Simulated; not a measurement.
# GeAs: melt and quench

Aim: for GeAs, follow a random packing through a hot liquid and a fast quench, and see what structure it leaves.

All numbers below are computed with an electronic-structure code (DFT PBE+D3(BJ), scalar-relativistic, plane waves, PAW).

1 further run of the same task is left out (set aside as unsound or not needed).

**1. Starting point**

The cell holds 22 atoms (As11Ge11): a = 7.968 Å, b = 8.061 Å, c = 8.063 Å, α = 92.95°, β = 88.44°, γ = 90.58°.

It is the last frame of an earlier stage of the same melt, run at 960 K.

Its coordinates follow in the input file.

**2. Stage at 300 K**

One k point, a Fermi-Dirac width of 0.050 eV and a fixed cell.

Contents of input.yaml:

```yaml
crystal:
  lattice:
    - [7.967583, -0.039345, 0.108779]
    - [-0.039345, 8.057981, -0.207494]
    - [0.108779, -0.207494, 8.059769]
  atoms:
    - { symbol: Ge, position: [0.3588992711, 0.7161796359, 0.9550671491] }
    - { symbol: Ge, position: [0.5117005018, 0.3674183992, 0.6887248179] }
    - { symbol: Ge, position: [0.0765387251, 0.973369171, 0.8003982052] }
    - { symbol: Ge, position: [0.2200982749, 0.7300626457, 0.280373381] }
    - { symbol: Ge, position: [0.8406998027, 0.1323818355, 0.0117619159] }
    - { symbol: Ge, position: [0.4616338387, 0.9215953476, 0.4661353764] }
    - { symbol: Ge, position: [0.1774625128, 0.6469702341, 0.5993077011] }
    - { symbol: Ge, position: [0.4084958751, 0.3634952965, 0.0294595608] }
    - { symbol: Ge, position: [0.7879338204, 0.4421027343, 0.8258926193] }
    - { symbol: Ge, position: [0.7488899301, 0.700036248, 0.5441271816] }
    - { symbol: Ge, position: [0.056857471, 0.2813062209, 0.6861803925] }
    - { symbol: As, position: [0.6433205757, 0.1696193482, 0.4167284892] }
    - { symbol: As, position: [0.078210856, 0.4302439221, 0.0278901439] }
    - { symbol: As, position: [0.8270286364, 0.7380271869, 0.9266328061] }
    - { symbol: As, position: [0.5415194278, 0.078737044, 0.1553386087] }
    - { symbol: As, position: [0.0592261871, 0.0063778418, 0.2160551298] }
    - { symbol: As, position: [0.8842411742, 0.442100268, 0.2698902743] }
    - { symbol: As, position: [0.9028692113, 0.0023886185, 0.4905565411] }
    - { symbol: As, position: [0.1594517558, 0.3273004399, 0.4069821385] }
    - { symbol: As, position: [0.6084190721, 0.9177119852, 0.811469151] }
    - { symbol: As, position: [0.5738526438, 0.7507641215, 0.183870183] }
    - { symbol: As, position: [0.416412654, 0.5053933215, 0.3627378842] }
  symmetry: { detect: false }
basis:
  ecutwfc: 420
  xc_grid: 1
kpoints:
  mp_grid: { grid: [1, 1, 1], shift: [0.25, 0.25, 0.25] }
hamiltonian:
  xc: pbe
  dispersion: d3bj
scf:
  occupations: { method: fermi_dirac, width: 0.05 }
  lower_state_search: "off"
  convergence: { dr2_threshold: 1.0e-05 }
output:
  forces: true
  stress: true
md:
  timestep: 3.0
  n_steps: 106
  ensemble: nvt_langevin
  friction: 0.03
  temperature: 300.0
  initial_velocities: maxwell_boltzmann
  seed: 17125
```

The run is started by

```
dft run input.yaml --threads 2 --pin off --max-ram 5120MiB --backend cpu --events-out ev --progress --plain --runs-dir out
```

The log of the run (excerpt; [...] marks lines left out):

```text
Warning: scf.convergence.dr2_threshold = 1e-5 eV is looser than this run's default, which is 1e-7 eV or tighter. The error in the forces grows as the threshold's square root, so leave the key out unless less accurate forces are enough
Warning: output.stress: scf.convergence.dr2_threshold = 1e-5 eV is looser than the 2.2e-9 eV advised for a printed stress (1e-10 eV for each atom of the cell: 22). What an SCF threshold leaves in a stress goes as its square root, and in the free energy as the threshold itself, and one [...]
Warning: RAYON_NUM_THREADS=2 ignored (pool sized by the plan → 2); use --threads N
[...]
Pseudopotentials: kind: paw
Pseudopotential: Ge, paw, valence charge 14, recommended cutoff 420 eV (normal), Ge.paw
Pseudopotential: As, paw, valence charge 15, recommended cutoff 420 eV (normal), As.paw
Functional definition: PBE
[...]
Crystal: 22 atoms, lattice volume = 517.009 Å³
Basis set: ecut = 420 eV, 10113 PW (Γ)
Bands: 192, of which v1, the nominal top of the filled ones, is band 160 counted from 1 (159 counted from 0)
Symmetry: 1 space group operations
k-points: 1
[...]
SCF iter   1: F=—  HF=-100662.236061 eV  |F-HF|=—  |Δ(HF+E_count)|=         —  Δρ=5.51e-3  dr2=3.48e-1  ethr=1.77e-3  ⟨swp⟩=6.0  Hψ=683  notcnv=0
[...]
WARN: dispersion: an atom stands within reach of a switch of its C6 between two reference coordination numbers of its element: through that C6 alone, e_disp changes by 0.025 eV or more while the distances to its neighbours run over a stretch of 0.05 Å that contains this geometry (sites [...]
md step     0: t =     0.00 fs  T =   286.4 K  F+E_penalty+E_count = -100662.16018133 eV  E_kin = 0.814338 eV  P_inst = -2.1734 GPa  (7 SCF iters)
[...]
md step     5: t =    15.00 fs  T =   303.4 K  F+E_penalty+E_count = -100662.34367201 eV  E_kin = 0.862902 eV  P_inst = -2.3112 GPa  (3 SCF iters)
[...]
md step    10: t =    30.00 fs  T =   411.9 K  F+E_penalty+E_count = -100662.61495345 eV  E_kin = 1.171212 eV  P_inst = -2.5284 GPa  (5 SCF iters)
[...]
md step    15: t =    45.00 fs  T =   419.9 K  F+E_penalty+E_count = -100662.66220440 eV  E_kin = 1.194044 eV  P_inst = -2.5444 GPa  (3 SCF iters)
[...]
md step    18: t =    54.00 fs  T =   321.0 K  F+E_penalty+E_count = -100662.55931423 eV  E_kin = 0.912890 eV  P_inst = -2.3957 GPa  (3 SCF iters)
md step    19: t =    57.00 fs  T =   265.7 K  F+E_penalty+E_count = -100662.51485792 eV  E_kin = 0.755582 eV  P_inst = -2.3456 GPa  (3 SCF iters)
```

**3. The output, continued: Langevin dynamics at 300 K from the last frame before**

Output, continued (excerpt; [...] marks lines left out):

```text
md step    20: t =    60.00 fs  T =   231.2 K  F+E_penalty+E_count = -100662.47810980 eV  E_kin = 0.657340 eV  P_inst = -2.2897 GPa  (5 SCF iters)
[...]
md step    41: t =   123.00 fs  T =   450.3 K  F+E_penalty+E_count = -100662.69877820 eV  E_kin = 1.280637 eV  P_inst = -2.5766 GPa  (4 SCF iters)
[...]
md step    62: t =   186.00 fs  T =   445.1 K  F+E_penalty+E_count = -100662.77108654 eV  E_kin = 1.265644 eV  P_inst = -2.9515 GPa  (3 SCF iters)
[...]
md step    83: t =   249.00 fs  T =   409.1 K  F+E_penalty+E_count = -100662.88163809 eV  E_kin = 1.163298 eV  P_inst = -2.5712 GPa  (3 SCF iters)
[...]
md step   104: t =   312.00 fs  T =   356.6 K  F+E_penalty+E_count = -100663.21593176 eV  E_kin = 1.014210 eV  P_inst = -2.4495 GPa  (3 SCF iters)
md step   105: t =   315.00 fs  T =   349.0 K  F+E_penalty+E_count = -100663.21904093 eV  E_kin = 0.992341 eV  P_inst = -2.4908 GPa  (3 SCF iters)
[...]
WARN: dispersion: an atom stands within reach of a switch of its C6 between two reference coordination numbers of its element: through that C6 alone, e_disp changes by 0.025 eV or more while the distances to its neighbours run over a stretch of 0.05 Å that contains this geometry (sites [...]
md step   106: t =   318.00 fs  T =   362.5 K  F+E_penalty+E_count = -100663.21862227 eV  E_kin = 1.030762 eV  P_inst = -2.5279 GPa  (5 SCF iters)
SCF converged after 5 iterations
Free energy (F): -100663.218622 eV
[...]
E sigma→0 (E₀):  -100663.182214 eV
Entropy (-TS):   -0.072816 eV (-3.310 meV/atom)
Fermi energy:    8.619548 eV
[...]
--- Forces (eV/Å), atoms counted from 1 ---
  atom   1  Ge    -0.35314847    -0.11383940    -0.22342646
  atom   2  Ge    -0.06773286     0.07178519    -0.01615874
  atom   3  Ge     0.44834321    -0.02104390     0.20349953
  atom   4  Ge     0.14816561     0.10167851     0.07970989
  atom   5  Ge     0.13785970     0.15274264     0.16077728
  atom   6  Ge    -0.11087911     0.41422876    -0.11745208
  atom   7  Ge     0.15710040    -0.45335623    -0.07503430
  atom   8  Ge    -0.09684287     0.19428756    -0.21828435
[...]
--- Stress (GPa, compression-positive) ---
       -4.328933      -0.296876      -0.690677
       -0.296876      -3.082135      -1.037360
       -0.690677      -1.037360      -0.811510
  P = ⅓ Tr σ = -2.7409 GPa (-27.409 kbar)
--- MD trajectory: 106 steps, t = 0.0 → 318.0 fs ---
  final state: T = 362.5 K   F+E_penalty+E_count = -100663.21862227 eV   E_kin = 1.030762 eV
```

Run time: 2.9 min. Hardware: 2 threads of AMD EPYC 9R45 (Zen 5), shared host; peak memory 0.95 GiB.

**4. The trajectory**

One step in 5; energies are changes from step 0; msd is the mean square displacement from the start, the centre of mass held:

```tsv
time (fs)	T (K)	potential energy change (meV/atom)	pressure (GPa)	msd Ge (Å²)	msd As (Å²)
0.0	286	0.0	-2.2	0.000	0.000
15.0	303	-8.3	-2.3	0.002	0.002
30.0	412	-20.7	-2.5	0.007	0.007
45.0	420	-22.8	-2.5	0.014	0.016
60.0	231	-14.5	-2.3	0.024	0.026
75.0	346	-11.6	-2.1	0.032	0.034
90.0	331	-17.5	-2.3	0.036	0.037
105.0	362	-21.7	-2.6	0.039	0.040
120.0	386	-24.4	-2.6	0.045	0.038
135.0	333	-25.5	-2.9	0.055	0.040
150.0	281	-24.6	-3.0	0.063	0.045
165.0	308	-24.9	-3.0	0.070	0.052
180.0	423	-26.8	-2.9	0.075	0.062
195.0	377	-25.7	-2.9	0.078	0.073
210.0	329	-19.7	-2.8	0.086	0.082
225.0	291	-20.5	-2.7	0.088	0.084
240.0	297	-26.5	-2.7	0.082	0.079
255.0	419	-36.3	-2.5	0.079	0.071
270.0	322	-43.7	-2.6	0.079	0.062
285.0	409	-49.0	-2.5	0.079	0.062
300.0	309	-48.0	-2.4	0.088	0.067
315.0	349	-48.1	-2.5	0.098	0.068
318.0	362	-48.1	-2.5	0.100	0.068
```

time (fs), T (K) and a bar:
```
      0.0        286 #####
     15.0        303 #######
     27.0        371 ##################
     42.0        435 ############################
     54.0        321 ##########
     69.0        301 #######
     84.0        299 #######
     96.0        256 
    111.0        381 ###################
    123.0        450 ##############################
    138.0        323 ##########
    153.0        267 ##
    165.0        308 ########
    180.0        423 ##########################
    195.0        377 ###################
    207.0        320 ##########
    222.0        275 ###
    234.0        297 ######
    249.0        409 ########################
    264.0        336 ############
    276.0        359 ################
    291.0        310 ########
    303.0        308 ########
    318.0        362 ################
```

Pair distribution over the second half of the run:

```tsv
r (Å)	g Ge–Ge	g Ge–As	g As–As
0.68	0.00	0.00	0.00
0.84	0.00	0.00	0.00
1.00	0.00	0.00	0.00
1.16	0.00	0.00	0.00
1.32	0.00	0.00	0.00
1.48	0.00	0.00	0.00
1.64	0.00	0.00	0.00
1.80	0.00	0.00	0.00
1.96	0.00	0.00	0.00
2.12	0.00	0.00	0.00
2.28	0.00	0.02	0.04
2.44	0.15	0.28	1.96
2.60	1.46	1.47	3.26
2.76	2.08	2.89	1.62
2.92	2.25	2.40	1.15
3.08	1.79	0.99	0.90
3.24	1.37	0.61	0.92
3.40	1.44	0.86	1.15
3.56	0.86	1.16	0.72
3.72	0.95	1.29	1.34
3.88	1.08	0.89	2.12
```

First peaks of g(r) (not always the tallest), and, where a minimum follows, the mean number of second-named atoms round a first-named one up to the next minimum:

```tsv
pair	peak (Å)	height	minimum (Å)	neighbours
Ge–Ge	2.92	2.3	-	-
Ge–As	2.84	3.0	3.24	2.9
As–As	2.60	3.3	3.56	3.6
```

**5. Frames from the trajectory**

Positions (Å) and forces (eV/Å):

```xyz
22
Lattice="7.968 -0.039 0.109 -0.039 8.058 -0.207 0.109 -0.207 8.060" Properties=species:S:1:pos:R:3:forces:R:3 pbc="T T T" time_fs=63.0 T=334 dE=-0.2932
Ge    2.868    5.582    7.529    0.192   -0.069   -0.032
Ge    4.219    2.762    5.251   -0.530    0.064    0.973
Ge    0.547    7.676    6.291    0.218    0.134    0.064
Ge    1.693    5.935    2.207    0.225   -0.620   -0.215
Ge    6.642    1.115    0.260    0.117    0.649   -0.233
Ge    3.688    7.220    3.654   -0.054   -0.439    0.275
Ge    1.581    5.156    4.810    0.232   -0.406   -0.207
Ge    3.153    2.872    0.300    0.221    0.016   -0.058
Ge    6.359    3.327    6.609   -0.230    0.011    0.294
Ge    6.112    5.353    4.333   -0.081    0.368    0.069
Ge    0.391    2.189    5.564    0.750   -0.442   -0.371
As    5.190    1.331    3.510    0.624   -0.385   -0.568
As    0.591    3.382    0.142   -0.105    0.470    0.047
As    6.726    5.811    7.387    0.259   -0.118   -0.256
As    4.324    0.577    1.262   -0.174   -0.342   -0.233
As    0.556   -0.098    1.794   -0.455    1.020    0.009
As    7.009    3.430    2.369   -0.011    0.005   -0.681
As    7.214   -0.137    3.962    0.001   -0.149    0.449
As    1.110    2.466    3.119    0.371   -0.256    0.664
As    5.032    7.193    6.322   -0.413    0.018    0.171
As    4.736    5.986    1.394   -0.701    0.179    0.066
As    3.536    3.752    3.010   -0.456    0.296   -0.227
22
Lattice="7.968 -0.039 0.109 -0.039 8.058 -0.207 0.109 -0.207 8.060" Properties=species:S:1:pos:R:3:forces:R:3 pbc="T T T" time_fs=126.0 T=451 dE=-0.5428
Ge    3.032    5.556    7.540   -0.087    0.171   -0.380
Ge    4.114    2.745    5.295   -0.134   -0.057    0.534
Ge    0.553    7.810    6.212   -0.141    0.028    0.042
Ge    1.732    5.844    2.254   -0.044    0.301   -0.653
Ge    6.863    1.434    0.401   -0.385   -0.081   -0.206
Ge    3.721    7.247    3.640   -0.058   -0.365    0.302
Ge    1.616    4.932    4.714   -0.122    0.115    0.447
Ge    3.238    2.903    0.334    0.027   -0.060   -0.229
Ge    6.403    3.249    6.635    0.157    0.257    0.004
Ge    6.128    5.271    4.458   -0.195    0.543    0.118
Ge    0.635    2.232    5.522    0.081   -0.071    0.365
As    5.161    1.317    3.403    0.652    0.009    0.225
As    0.602    3.515    0.094    0.139    0.648    0.197
As    6.751    5.939    7.448    0.005   -0.079   -0.494
As    4.266    0.541    1.230    0.430   -0.407   -0.335
As    0.551    0.024    1.857    0.077   -0.002    0.016
As    7.001    3.597    2.364    0.511   -0.432   -0.509
As    7.199   -0.186    3.996   -0.289   -0.068    0.498
As    1.141    2.395    3.153   -0.155   -0.195   -0.429
As    5.091    7.353    6.223   -0.124   -0.471    0.308
As    4.765    5.995    1.347   -0.251    0.262    0.138
As    3.416    3.745    2.971   -0.095   -0.044    0.038
22
Lattice="7.968 -0.039 0.109 -0.039 8.058 -0.207 0.109 -0.207 8.060" Properties=species:S:1:pos:R:3:forces:R:3 pbc="T T T" time_fs=192.0 T=364 dE=-0.5892
Ge    3.104    5.528    7.353    0.224    0.241    0.012
Ge    4.113    2.777    5.394   -0.002   -0.088    0.395
Ge    0.561    7.899    6.113   -0.029   -0.043    0.222
Ge    1.870    5.861    2.191   -0.091   -0.179   -0.362
Ge    7.075    1.462    0.457   -0.345   -0.053   -0.189
Ge    3.719    7.183    3.567   -0.027    0.497    0.769
Ge    1.666    4.920    4.744   -0.082    0.100    0.317
Ge    3.303    2.805    0.328   -0.023    0.076   -0.347
Ge    6.447    3.210    6.688   -0.024    0.465    0.022
Ge    6.045    5.384    4.616    0.050    0.126    0.046
Ge    0.718    2.353    5.572    0.243    0.019   -0.069
As    5.188    1.330    3.331   -0.020    0.213    0.157
As    0.689    3.799    0.128    0.070   -0.077    0.087
As    6.750    5.993    7.471   -0.056   -0.038   -0.861
As    4.266    0.394    1.126    0.339   -0.040    0.171
As    0.744    0.098    2.033   -0.815   -0.610   -0.265
As    7.042    3.471    2.280    0.353   -0.113   -0.099
As    7.139   -0.123    4.126    0.502   -0.269   -0.171
As    1.148    2.266    3.113    0.046    0.854    0.484
As    5.006    7.395    6.304    0.197   -0.706    0.208
As    4.751    5.965    1.570   -0.420   -0.216   -0.627
As    3.448    3.704    2.926   -0.090   -0.156    0.101
22
Lattice="7.968 -0.039 0.109 -0.039 8.058 -0.207 0.109 -0.207 8.060" Properties=species:S:1:pos:R:3:forces:R:3 pbc="T T T" time_fs=255.0 T=419 dE=-0.7984
Ge    3.030    5.566    7.304    0.300    0.412    0.041
Ge    4.149    2.889    5.541   -0.565   -0.548    0.102
Ge    0.631    8.004    6.091   -0.119   -0.167    0.141
Ge    1.894    5.741    2.121   -0.171    0.403    0.045
Ge    6.960    1.481    0.409   -0.180    0.042    0.131
Ge    3.660    7.300    3.676   -0.257   -0.170    0.316
Ge    1.709    5.097    4.801   -0.134   -0.170   -0.077
Ge    3.340    2.758    0.322   -0.080    0.087   -0.429
Ge    6.327    3.331    6.684    0.666    0.105    0.252
Ge    5.927    5.412    4.605    0.322    0.197   -0.496
Ge    0.762    2.470    5.702   -0.021    0.171   -0.363
As    5.191    1.240    3.373    0.036    0.748    0.103
As    0.826    3.835    0.103   -0.234   -0.126    0.528
As    6.730    5.972    7.272    0.392   -0.123   -0.293
As    4.343    0.471    1.056    0.238   -0.287    0.560
As    0.631    0.083    2.107   -0.118   -0.274   -0.286
As    7.008    3.543    2.265    0.751   -0.462   -0.226
As    7.197   -0.072    4.182    0.241   -0.516    0.178
As    1.210    2.392    3.180   -0.419    0.273    0.045
As    4.946    7.394    6.432    0.076    0.059   -0.389
As    4.637    5.959    1.554   -0.518    0.103   -0.063
As    3.540    3.626    2.979   -0.204    0.245    0.179
22
Lattice="7.968 -0.039 0.109 -0.039 8.058 -0.207 0.109 -0.207 8.060" Properties=species:S:1:pos:R:3:forces:R:3 pbc="T T T" time_fs=318.0 T=362 dE=-1.0584
Ge    3.267    5.652    7.349   -0.353   -0.114   -0.223
Ge    4.071    2.587    5.584   -0.068    0.072   -0.016
Ge    0.584    7.961    6.011    0.448   -0.021    0.203
Ge    1.878    5.820    1.996    0.148    0.102    0.080
Ge    6.848    1.485    0.397    0.138    0.153    0.161
Ge    3.549    7.271    3.887   -0.111    0.414   -0.117
Ge    1.594    5.201    4.872    0.157   -0.453   -0.075
Ge    3.255    2.781    0.330   -0.097    0.194   -0.218
Ge    6.387    3.391    6.613    0.035   -0.588   -0.150
Ge    5.871    5.578    4.487    0.506   -0.190   -0.291
Ge    0.891    2.492    5.734   -0.405    0.187   -0.327
As    5.185    1.303    3.387    0.001   -0.027    0.195
As    0.823    3.712    0.234    0.195    0.321   -0.077
As    6.860    5.829    7.123    0.093    0.556   -0.335
As    4.261    0.499    1.033    0.301   -0.482    0.879
As    0.610    0.027    2.018   -0.262    0.194    0.059
As    7.169    3.655    2.278   -0.224   -0.445    0.143
As    7.254   -0.168    4.189   -0.330   -0.132   -0.296
As    1.153    2.473    3.189    0.058   -0.022    0.137
As    5.024    7.428    6.513    0.433   -0.092   -0.388
As    4.615    6.023    1.417   -0.479    0.224    0.490
As    3.506    3.656    3.157   -0.183    0.151    0.167
```

**6. Summary of the stages**

Means over the second half of each stage, earlier sessions' stages included (the first, hottest stages at a lower cutoff are left out); the pressure holds its kinetic part:

```tsv
thermostat (K)	duration (fs)	mean T (K)	mean P (GPa)	mean potential energy over the last stage (meV/atom)	largest msd at the end (Å²)	wall time
2400	348	2587	3.6	169	0.86	3.6 min
1730	270	1656	-1.1	87	0.66	2.9 min
960	252	1023	-1.5	47	0.38	2.6 min
300	318	345	-2.7	0	0.10	2.9 min
```

**7. What came out**

| quantity | value |
| --- | --- |
| 300 K: length | 106 steps of 3 fs |
| 300 K: temperature, first and last step | 286 and 362 K |
| 300 K: temperature, second half | mean 345 K, from 267 to 468 K |

What this shows: Against a set 300 K the second half averages 345 K with a spread of 45 K (in equilibrium 22 atoms would scatter by about 52 K, over a far longer run); the potential energy of that half lies 33 meV/atom under the start, so the atoms have moved to lower-lying arrangements, and the energy set free heats the cell. The set temperature drops by 2100 K in 840 fs, about 2×10^15 K/s: far faster than any laboratory quench, and in so small a cell the end may be disordered or ordered by chance. In the hottest stage of the table the atoms move only 0.86 Å² in mean square, too little to forget where they started, so this is no equilibrated liquid. 318 fs on 22 atoms is far too short and small for converged averages. Near these geometries the D3 coefficients change with coordination, as the log warns; steps in energy, slope or pressure can stem from that.
